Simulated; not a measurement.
TePt: the effect of functional

TePt:

```xyz
4
Lattice="4.2629 0.0000 0.0000 -2.1314 3.6918 0.0000 0.0000 0.0000 5.6618" Properties=species:S:1:pos:R:3 pbc="T T T"
Pt    0.0000    0.0000    0.0000
Pt    0.0000    0.0000    2.8309
Te    0.0000    2.4612    1.4154
Te    2.1314    1.2306    4.2463
```

Measurements of this composition are mostly on another form, of space group No. 166.

Alike in all runs:

| Quantity | Value |
| --- | --- |
| Program | unnamed code |
| Task | band structure |
| Potentials or basis | all-electron LAPW, scalar-relativistic |
| Cutoff | 239 eV (chosen from the basis error) |
| Basis error allowed | 0.002 eV/atom |
| k mesh | 7 × 7 × 5 |
| Occupations | fermi-dirac, width 0.05 eV |
| Spin | no spin polarisation |

```tsv
functional	pressure (GPa)
PBEsol	-4.9
LDA	-7.3
r2SCAN	?
```

Task: What does the run with functional r2SCAN give?

Result: Pressure -2.0 GPa.

Wall-clock times with 4 atoms in the input: LDA band structure, 13 s; PBEsol band structure, 13 s; r2SCAN band structure, 14 s. They ran on 2 threads of AMD EPYC 9R45 (Zen 5). This isn't a like-for-like benchmark. The hosts were shared with other jobs. The program was a development build.
